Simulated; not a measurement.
# TaTiAlO₆: ²⁷Al NMR of the central transition

Cell: a Materials Project structure (computed, not necessarily an observed phase), atoms as given.

Space group P4_2nm (No. 102); a = 4.6268, c = 8.9343 Å.

```csv
site,Wyckoff,site symmetry,x,y,z
Ti,2a,2.mm,0.5000,0.5000,0.4981
Ta,2a,2.mm,0.5000,0.5000,0.8333
Al,2a,2.mm,0.5000,0.5000,0.1673
O7,4c,..m,0.2006,0.7994,0.1661
O8,4c,..m,0.1951,0.8049,0.5047
O9,4c,..m,0.1915,0.8085,0.8298
```

One atom of each set is listed.

All values are calculated (DFT, r2SCAN, plane waves and PAW, scalar-relativistic, 500 eV cutoff, Γ-centred 5×5×3 k-points, Fermi–Dirac smearing 0.02 eV), not measured.

²⁷Al has I = 5/2 and Q = 146.6 mb (Pyykkö 2018); at 7.05 T its Larmor frequency is ν₀ = 78.3 MHz. Only the quadrupole interaction is simulated: positions count from each site's isotropic chemical shift, and J coupling is left out, as are shift anisotropy and dipolar coupling, which fast spinning averages.

Task: Simulate the second-order pattern (fast magic-angle spinning, Gaussian broadening 0.05 kHz) of site Al (6 O at 1.92–1.96 Å).

Result: The calculation gives C_Q = 2.52 MHz and η = 0.54, so ν_Q = 0.378 MHz and the centre of gravity lies at -6.83 ppm (-0.534 kHz).

```tsv
offset (kHz)	height
-1.341	0
-1.297	2
-1.252	7
-1.208	9
-1.163	9
-1.118	9
-1.074	10
-1.029	19
-0.985	28
-0.940	30
-0.896	32
-0.851	35
-0.807	39
-0.762	46
-0.718	76
-0.673	100
-0.629	79
-0.584	71
-0.539	70
-0.495	73
-0.450	85
-0.406	94
-0.361	74
-0.317	62
-0.272	55
-0.228	50
-0.183	47
-0.139	44
-0.094	41
-0.050	27
-0.005	4
0.040	0
```

At this cell the r2SCAN pressure is -7 GPa, so with r2SCAN the cell would shrink if it were relaxed. The entry's cell may itself be off. The largest force is 0.3 eV/Å, so the atoms aren't at the calculated equilibrium and relaxing them would move these values. With these PAW files V_zz is typically within 2 to 3 % of all-electron values, but misses above 10 % occur on Al.

Timing: the run behind this (18 atoms in its input) took 63 s on one thread of Arm Neoverse V1. The command was `dft run input.yaml --threads 1 --pin off --max-ram 2560MiB --backend cpu --events-out ev --progress --plain --runs-dir out`. The host was shared, so the time is rough. The program was a development build.
